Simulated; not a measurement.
Crystal: Zr2CN.

```xyz
4
Lattice="1.6450 0.9497 5.3726 -1.6450 0.9497 5.3726 0.0000 -1.8995 5.3726" Properties=species:S:1:pos:R:3 pbc="T T T"
Zr    0.0000    0.0000    4.0445
Zr    0.0000    0.0000   12.0734
N     0.0000    0.0000    8.0589
C     0.0000    0.0000    0.0000
```

The cell comes from a database or a generator and needn't be the stable form of this composition.

Base run:

- Program: an electronic-structure code
- Functional: PBEsol
- Potentials or basis: all-electron PAW datasets made for the crystal
- Cutoff: 300 eV (chosen from the basis error)
- k mesh: 9 × 9 × 9
- Occupations: fermi-dirac, width 0.05 eV
- Spin: no spin polarisation

Its results: pressure -5.8 GPa; largest force 0.088 eV/Å.

Problem. After a change of settings the same cell gave: pressure -4.3 GPa; largest force 0.173 eV/Å. Which change was it?
A. functional from PBEsol to LDA; potentials or basis from all-electron PAW datasets made for the crystal to all-electron LAPW, scalar-relativistic; cutoff from 300 eV (chosen from the basis error) to 251 eV (chosen from the basis error)
B. potentials or basis from all-electron PAW datasets made for the crystal to all-electron LAPW, scalar-relativistic; cutoff from 300 eV (chosen from the basis error) to 252 eV (chosen from the basis error)
C. potentials or basis from all-electron PAW datasets made for the crystal to all-electron LAPW, non-relativistic; cutoff from 300 eV (chosen from the basis error) to 252 eV (chosen from the basis error)
D. potentials or basis from all-electron PAW datasets made for the crystal to all-electron LAPW, inner shells corrected to Dirac's equation; cutoff from 300 eV (chosen from the basis error) to 252 eV (chosen from the basis error)

Solution. C.

Caveats: relativity is left out, which matters for the heavier elements (some runs).

The runs don't all hold the same shells in valence.

Run times: 6 timed runs behind this (inputs of 4 atoms) needed 11 to 31 s of wall time each (median 29 s), on 2 threads of Arm Neoverse V2. Among them: LDA band structure, 28 s; PBEsol band structure (3 runs), 28 to 31 s each. Launch command: `dft run input.yaml --threads 2 --pin off --max-ram 8192MiB --backend cpu --events-out ev --progress --plain --runs-dir out`. Each time covers all that its run computed. The hosts were shared, so the times are rough. The program was a development build.
